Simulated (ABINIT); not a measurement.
# HgS (Fm-3m) in ABINIT: a series of runs

Aim: see how the results for HgS move with the level of theory and the settings. Levels: PBE, r2SCAN. Tasks: single point.

Everything below comes from runs of ABINIT 10.8.3 (patched build). Logs are shortened: lines on timing, memory, paths and dates and some standing lists are left out, and cuts for length are marked. The log counts tension as positive stress, the text compression.

## Step 1: The structure

It takes space group Fm-3m (No. 225, cubic). Conventional cell: a = 5.582 Å, b = 5.582 Å, c = 5.582 Å, α = 90.00°, β = 90.00°, γ = 90.00°. Hg (site symmetry m-3m) has 6 S at 2.79 Å as nearest neighbours. S (site symmetry m-3m) has 6 Hg at 2.79 Å as nearest neighbours.

Measurements of this composition are mostly on another form, of space group No. 152.

## Step 2: Single point, PBE

Contents of run.abi:

```
pp_dirpath "./"
pseudos "Hg.GGA_PBE-JTH.xml, S.GGA_PBE-JTH.xml"

acell 3*1.0
rprim
     0.0000000000     5.2737815282     5.2737815282
     5.2737815282     0.0000000000     5.2737815282
     5.2737815282     5.2737815282     0.0000000000
ntypat 2
znucl 80 16
natom 2
typat 1 2
xcart
     0.0000000000     0.0000000000     0.0000000000
     5.2737815282     5.2737815282     5.2737815282

ecut 20.0
pawecutdg 40.0

kptopt 1
ngkpt 10 10 10
nshiftk 1
shiftk 0.0 0.0 0.0

ixc 11

nband 13
occopt 3
tsmear 0.05 eV

nstep 100
tolvrs 1.0e-9

iomode 3
prtwf 0
prtden 0
prteig 0
prtebands 0
```

Potentials or basis: JTH PAW PBE v2.0.

The run is started by

```bash
> abinit run.abi > log 2>&1
```

run.abo:

```text
.Version 10.8.3 of ABINIT
 Symmetries : space group Fm -3 m (#225); Bravais cF (face-center cubic)
================================================================================
 Values of the parameters that define the memory need of the present run
     intxc =       0    ionmov =       0      iscf =      17    lmnmax =      18
     lnmax =       6     mgfft =      30  mpssoang =       3    mqgrid =    3001
     natom =       2  nloc_mem =       2    nspden =       1   nspinor =       1
    nsppol =       1      nsym =      48    n1xccc =       1    ntypat =       2
    occopt =       3   xclevel =       2
       mpw =        1271          nfft =       27000          nkpt =          47
 PAW method is used; the additional fine FFT grid is defined by:
   mgfftf=        45    nfftf =     91125
================================================================================
================================================================================

--------------------------------------------------------------------------------
------------- Echo of variables that govern the present computation ------------
--------------------------------------------------------------------------------
 -outvars: echo values of preprocessed input variables --------
            acell      1.0000000000E+00  1.0000000000E+00  1.0000000000E+00 Bohr
              amu      2.00590000E+02  3.20660000E+01
             ecut      2.00000000E+01 Hartree
              ixc          11
         kptrlatt       10    0    0      0   10    0      0    0   10
          kptrlen      7.45825336E+01
            natom           2
            nband          13
            ngfft          30      30      30
          ngfftdg          45      45      45
             nkpt          47
            nstep         100
             nsym          48
           ntypat           2
           occopt           3
        pawecutdg      4.00000000E+01 Hartree
         pawxcdev           0
           prtden           0
        prtebands           0
           prteig           0
            prtwf           0
            rprim      0.0000000000E+00  5.2737815282E+00  5.2737815282E+00
                       5.2737815282E+00  0.0000000000E+00  5.2737815282E+00
                       5.2737815282E+00  5.2737815282E+00  0.0000000000E+00
          spgroup         225
           tolvrs      1.00000000E-09
           tsmear      1.83746611E-03 Hartree
            typat      1  2
           useylm           1
           xangst      0.0000000000E+00  0.0000000000E+00  0.0000000000E+00
                       2.7907649981E+00  2.7907649981E+00  2.7907649981E+00
            xcart      0.0000000000E+00  0.0000000000E+00  0.0000000000E+00
                       5.2737815282E+00  5.2737815282E+00  5.2737815282E+00
             xred      0.0000000000E+00  0.0000000000E+00  0.0000000000E+00
                       5.0000000000E-01  5.0000000000E-01  5.0000000000E-01
            znucl       80.00000   16.00000

================================================================================

 chkinp: Checking input parameters for consistency.

================================================================================
== DATASET  1 ==================================================================

--- !DatasetInfo
iteration_state: {dtset: 1, }
dimensions: {natom: 2, nkpt: 47, mband: 13, nsppol: 1, nspinor: 1, nspden: 1, mpw: 1271, }
cutoff_energies: {ecut:  20.0, pawecutdg:  40.0, }
electrons: {nelect:   1.80000000E+01, charge:   0.00000000E+00, occopt:   3.00000000E+00, tsmear:   1.83746611E-03, }
meta: {optdriver: 0, ionmov: 0, optcell: 0, iscf: 17, paral_kgb: 0, }
...

 Exchange-correlation functional for the present dataset will be:
  GGA: Perdew-Burke-Ernzerhof functional - ixc=11
  J.P.Perdew, K.Burke, M.Ernzerhof, PRL 77, 3865 (1996)

 Real(R)+Recip(G) space primitive vectors, cartesian coordinates (Bohr,Bohr^-1):
 R(1)=  0.0000000  5.2737815  5.2737815  G(1)= -0.0948086  0.0948086  0.0948086
 R(2)=  5.2737815  0.0000000  5.2737815  G(2)=  0.0948086 -0.0948086  0.0948086
 R(3)=  5.2737815  5.2737815  0.0000000  G(3)=  0.0948086  0.0948086 -0.0948086
 Unit cell volume ucvol=  2.9335696E+02 bohr^3
 Angles (23,13,12)=  6.00000000E+01  6.00000000E+01  6.00000000E+01 degrees

 Coarse grid specifications (used for wave-functions):

 getcut: wavevector=  0.0000  0.0000  0.0000  ngfft=  30  30  30
         ecut(hartree)=     20.000   => boxcut(ratio)=   2.00026

 Fine grid specifications (used for densities):

 getcut: wavevector=  0.0000  0.0000  0.0000  ngfft=  45  45  45
         ecut(hartree)=     40.000   => boxcut(ratio)=   2.07215

--- Pseudopotential description ------------------------------------------------
- pspini: atom type   1  psp file is ./Hg.GGA_PBE-JTH.xml
 Pseudopotential format is: paw10
[... 48 lines left out ...]
 ETOT 23  -52.541074473764     4.484E-12 1.986E-06 8.002E-10

 At SCF step   23       nres2   =  8.00E-10 < tolvrs=  1.00E-09 =>converged.

 Cartesian components of stress tensor (hartree/bohr^3)
  sigma(1 1)=  1.31756388E-05  sigma(3 2)=  0.00000000E+00
  sigma(2 2)=  1.31756388E-05  sigma(3 1)=  0.00000000E+00
  sigma(3 3)=  1.31756388E-05  sigma(2 1)=  0.00000000E+00

--- !ResultsGS
iteration_state: {dtset: 1, }
comment   : Summary of ground state results
lattice_vectors:
- [  0.0000000,   5.2737815,   5.2737815, ]
- [  5.2737815,   0.0000000,   5.2737815, ]
- [  5.2737815,   5.2737815,   0.0000000, ]
lattice_lengths: [   7.45825,    7.45825,    7.45825, ]
lattice_angles: [ 60.000,  60.000,  60.000, ] # degrees, (23, 13, 12)
lattice_volume:   2.9335696E+02
convergence: {deltae:  4.484E-12, res2:  8.002E-10, residm:  1.986E-06, diffor: null, }
etotal    :  -5.25410745E+01
entropy   :   0.00000000E+00
fermie    :   1.65323670E-01
cartesian_stress_tensor: # hartree/bohr^3
- [  1.31756388E-05,   0.00000000E+00,   0.00000000E+00, ]
- [  0.00000000E+00,   1.31756388E-05,   0.00000000E+00, ]
- [  0.00000000E+00,   0.00000000E+00,   1.31756388E-05, ]
pressure_GPa:  -3.8764E-01
xred      :
- [  0.0000E+00,   0.0000E+00,   0.0000E+00, Hg]
- [  5.0000E-01,   5.0000E-01,   5.0000E-01,  S]
cartesian_forces: # hartree/bohr
- [ -0.00000000E+00,  -0.00000000E+00,  -0.00000000E+00, ]
- [ -0.00000000E+00,  -0.00000000E+00,  -0.00000000E+00, ]
force_length_stats: {min:   0.00000000E+00, max:   0.00000000E+00, mean:   0.00000000E+00, }
...

 Integrated electronic density in atomic spheres:
 ------------------------------------------------
 Atom  Sphere_radius  Integrated_density
    1        2.40020          9.86468892
    2        1.90380          3.48961860

================================================================================

 ----iterations are completed or convergence reached----

 Mean square residual over all n,k,spin=   32.659E-10; max=  19.862E-07
 reduced coordinates (array xred) for    2 atoms
       0.000000000000      0.000000000000      0.000000000000
       0.500000000000      0.500000000000      0.500000000000
 rms dE/dt=  0.0000E+00; max dE/dt=  0.0000E+00; dE/dt below (all hartree)
    1       0.000000000000      0.000000000000      0.000000000000
    2       0.000000000000      0.000000000000      0.000000000000

 cartesian coordinates (angstrom) at end:
    1      0.00000000000000     0.00000000000000     0.00000000000000
    2      2.79076499811135     2.79076499811135     2.79076499811135

 cartesian forces (hartree/bohr) at end:
    1     -0.00000000000000    -0.00000000000000    -0.00000000000000
    2     -0.00000000000000    -0.00000000000000    -0.00000000000000
 frms,max,avg= 0.0000000E+00 0.0000000E+00   0.000E+00  0.000E+00  0.000E+00 h/b

 cartesian forces (eV/Angstrom) at end:
    1     -0.00000000000000    -0.00000000000000    -0.00000000000000
    2     -0.00000000000000    -0.00000000000000    -0.00000000000000
 frms,max,avg= 0.0000000E+00 0.0000000E+00   0.000E+00  0.000E+00  0.000E+00 e/A
 length scales=  1.000000000000  1.000000000000  1.000000000000 bohr
              =  0.529177210544  0.529177210544  0.529177210544 angstroms
 Fermi (or HOMO) energy (hartree) =   0.16532   Average Vxc (hartree)=  -0.37106
 Eigenvalues (hartree) for nkpt=  47  k points:
 kpt#   1, nband= 13, wtk=  0.00100, kpt=  0.0000  0.0000  0.0000 (reduced coord)
  -0.31878   -0.06296   -0.06296   -0.06296   -0.06268   -0.06268    0.11965    0.11965
   0.11965    0.13113    0.51511    0.51511    0.51511
      occupation numbers for kpt#   1
   2.00000    2.00000    2.00000    2.00000    2.00000    2.00000    2.00000    2.00000
   2.00000    2.00000    0.00000    0.00000    0.00000
 prteigrs : prtvol=0 or 1, do not print more k-points.

--- !EnergyTerms
iteration_state     : {dtset: 1, }
comment             : Components of total free energy in Hartree
kinetic             :  1.50034958948362E+01
hartree             :  8.87297841935313E+00
xc                  : -6.88039065037754E+00
Ewald energy        : -4.65603620242186E+01
psp_core            :  2.82295649861088E+00
local_psp           : -2.78343302144863E+01
PAW spherical_terms :  2.03489370935035E+00
internal            : -5.25407583669318E+01
'-kT*entropy'       : -2.84612935823057E-04
total_energy        : -5.25410429798676E+01
total_energy_eV     : -1.42971461429187E+03
...

--- !EnergyTermsDC
iteration_state     : {dtset: 1, }
comment             : '"Double-counting" decomposition of free energy'
band_energy         : -7.57373801794467E-01
Ewald energy        : -4.65603620242186E+01
psp_core            :  2.82295649861088E+00
xc_dc               : -8.09316720534236E+00
PAW spherical_terms :  4.71566719160403E-02
internal            : -5.25407898608285E+01
'-kT*entropy'       : -2.84612935823057E-04
total_energy_dc     : -5.25410744737643E+01
total_energy_dc_eV  : -1.42971547128445E+03
...

--- !EnergyTermsWithPAWCore
iteration_state     : {dtset: 1, }
comment             : 'Components of total free energy, including PAW core contributions'
Total energy        : -2.00219117754243E+04
Total energy DC     : -2.00219118069182E+04
Total energy (eV)   : -5.44823974704026E+05
Total energy DC (eV): -5.44823975561018E+05
...

 Cartesian components of stress tensor (hartree/bohr^3)
  sigma(1 1)=  1.31756388E-05  sigma(3 2)=  0.00000000E+00
  sigma(2 2)=  1.31756388E-05  sigma(3 1)=  0.00000000E+00
  sigma(3 3)=  1.31756388E-05  sigma(2 1)=  0.00000000E+00

-Cartesian components of stress tensor (GPa)         [Pressure= -3.8764E-01 GPa]
- sigma(1 1)=  3.87640678E-01  sigma(3 2)=  0.00000000E+00
- sigma(2 2)=  3.87640678E-01  sigma(3 1)=  0.00000000E+00
- sigma(3 3)=  3.87640678E-01  sigma(2 1)=  0.00000000E+00

== END DATASET(S) ==============================================================
================================================================================

 -outvars: echo values of variables after computation  --------
            acell      1.0000000000E+00  1.0000000000E+00  1.0000000000E+00 Bohr
           etotal     -5.2541074474E+01
            fcart     -0.0000000000E+00 -0.0000000000E+00 -0.0000000000E+00
                      -0.0000000000E+00 -0.0000000000E+00 -0.0000000000E+00
            rprim      0.0000000000E+00  5.2737815282E+00  5.2737815282E+00
                       5.2737815282E+00  0.0000000000E+00  5.2737815282E+00
                       5.2737815282E+00  5.2737815282E+00  0.0000000000E+00
           strten      1.3175638849E-05  1.3175638849E-05  1.3175638849E-05
                       0.0000000000E+00  0.0000000000E+00  0.0000000000E+00
           xangst      0.0000000000E+00  0.0000000000E+00  0.0000000000E+00
                       2.7907649981E+00  2.7907649981E+00  2.7907649981E+00
             xred      0.0000000000E+00  0.0000000000E+00  0.0000000000E+00
                       5.0000000000E-01  5.0000000000E-01  5.0000000000E-01
 Calculation completed.
```

Wall time 48 s (1 thread of Arm Neoverse V1, shared host); peak memory 0.12 GiB.

Results:

| Item | Value |
| --- | --- |
| Free energy | -1429.7155 eV |
| Pressure | -0.4 GPa |
| Band gap on the k mesh | none (metal or under the smearing width) |
| Valence electrons inside the program's atomic spheres | Hg 9.86; S 3.49 |

Spin-orbit coupling is left out, which matters for the levels of Hg.

## Step 3: Single point, r2SCAN

Contents of run.abi:

```
# Pseudopotentials
pp_dirpath "./"
pseudos "Hg.GGA_PBE-JTH.xml, S.GGA_PBE-JTH.xml"

# Structure
acell 3*1.0 Angstrom
rprim
     0.0000000000     2.7907650000     2.7907650000
     2.7907650000     0.0000000000     2.7907650000
     2.7907650000     2.7907650000     0.0000000000
ntypat 2
znucl 80 16
natom 2
typat 1 2
xred
     0.0000000000     0.0000000000     0.0000000000
     0.5000000000     0.5000000000     0.5000000000

# Plane-wave basis
ecut 24.0
pawecutdg 46.0

# k points
kptopt 1
ngkpt 6 6 6
nshiftk 1
shiftk 0.0 0.0 0.0

# Exchange and correlation
ixc -497498
usekden 1
pawxcdev 0

# Bands and occupations
nband 13
occopt 3
tsmear 0.05 eV

# SCF cycle
nstep 100
tolvrs 1.0e-7

# Output
iomode 3
prtwf 0
prteig 0
prtebands 0
prtden 1
prtvha 1
prtvclmb 1
prtpot 1
```

Potentials or basis: JTH PAW PBE v2.0.

The run is started by

```bash
> abinit run.abi > log 2>&1
```

run.abo:

```text
.Version 10.8.3 of ABINIT
 Symmetries : space group Fm -3 m (#225); Bravais cF (face-center cubic)
================================================================================
 Values of the parameters that define the memory need of the present run
     intxc =       0    ionmov =       0      iscf =      17    lmnmax =      18
     lnmax =       6     mgfft =      36  mpssoang =       3    mqgrid =    3001
     natom =       2  nloc_mem =       2    nspden =       1   nspinor =       1
    nsppol =       1      nsym =      48    n1xccc =       1    ntypat =       2
    occopt =       3   xclevel =       2
       mpw =        1657          nfft =       46656          nkpt =          16
 PAW method is used; the additional fine FFT grid is defined by:
   mgfftf=        48    nfftf =    110592
================================================================================
================================================================================

--------------------------------------------------------------------------------
------------- Echo of variables that govern the present computation ------------
--------------------------------------------------------------------------------
 -outvars: echo values of preprocessed input variables --------
            acell      1.8897261259E+00  1.8897261259E+00  1.8897261259E+00 Bohr
              amu      2.00590000E+02  3.20660000E+01
             ecut      2.40000000E+01 Hartree
              ixc     -497498
         kptrlatt        6    0    0      0    6    0      0    0    6
          kptrlen      4.47495202E+01
            natom           2
[... 226 lines left out ...]
PAW spherical_terms :  5.26762789237524E+01
internal            :  1.87310216603201E-01
'-kT*entropy'       : -2.21285333489239E-04
total_energy_dc     :  1.87088931269712E-01
total_energy_dc_eV  :  5.09094917112793E+00
...

--- !EnergyTermsWithPAWCore
iteration_state     : {dtset: 1, }
comment             : 'Components of total free energy, including PAW core contributions'
Total energy        : -2.00226075132641E+04
Total energy DC     : -2.00226078064661E+04
Total energy (eV)   : -5.44842906695111E+05
Total energy DC (eV): -5.44842914673542E+05
...

 Cartesian components of stress tensor (hartree/bohr^3)
  sigma(1 1)=  6.37056364E-05  sigma(3 2)=  0.00000000E+00
  sigma(2 2)=  6.37056364E-05  sigma(3 1)=  0.00000000E+00
  sigma(3 3)=  6.37056364E-05  sigma(2 1)=  0.00000000E+00

-Cartesian components of stress tensor (GPa)         [Pressure= -1.8743E+00 GPa]
- sigma(1 1)=  1.87428453E+00  sigma(3 2)=  0.00000000E+00
- sigma(2 2)=  1.87428453E+00  sigma(3 1)=  0.00000000E+00
- sigma(3 3)=  1.87428453E+00  sigma(2 1)=  0.00000000E+00

== END DATASET(S) ==============================================================
================================================================================

 -outvars: echo values of variables after computation  --------
            acell      1.8897261259E+00  1.8897261259E+00  1.8897261259E+00 Bohr
           etotal      1.8708893127E-01
            fcart     -0.0000000000E+00 -0.0000000000E+00 -0.0000000000E+00
                      -0.0000000000E+00 -0.0000000000E+00 -0.0000000000E+00
            rprim      0.0000000000E+00  2.7907650000E+00  2.7907650000E+00
                       2.7907650000E+00  0.0000000000E+00  2.7907650000E+00
                       2.7907650000E+00  2.7907650000E+00  0.0000000000E+00
           strten      6.3705636441E-05  6.3705636441E-05  6.3705636441E-05
                       0.0000000000E+00  0.0000000000E+00  0.0000000000E+00
           xangst      0.0000000000E+00  0.0000000000E+00  0.0000000000E+00
                       2.7907650000E+00  2.7907650000E+00  2.7907650000E+00
             xred      0.0000000000E+00  0.0000000000E+00  0.0000000000E+00
                       5.0000000000E-01  5.0000000000E-01  5.0000000000E-01
 Calculation completed.
```

It took 98 s on 1 thread of Arm Neoverse V1, shared host; peak memory 0.16 GiB.

What came out:

| Item | Value |
| --- | --- |
| Free energy | 5.0909 eV |
| Pressure | -1.9 GPa |
| Band gap on the k mesh | none (metal or under the smearing width) |
| Valence electrons inside the program's atomic spheres | Hg 9.86; S 3.50 |

Levels at points of the mesh, in eV from the Fermi level:
```
           k point  band 5  band 6  band 7  band 8  band 9  band 10  band 11  band 12  band 13
(0.00, 0.00, 0.00)   -6.60   -6.60   -1.39   -1.39   -1.39    -0.70     9.91     9.91     9.91
(0.50, 0.00, 0.00)   -6.28   -6.28   -5.14   -0.02   -0.02     3.47     4.96     5.91     5.91
(0.50, 0.50, 0.00)   -6.18   -5.56   -4.55   -2.64   -2.64    -1.61     6.90     9.54    11.13
```

Caveat: totals of a meta-GGA on PAW files have another zero than those of a GGA; the PAW data sets were made with another functional, which shifts forces and pressure a little.
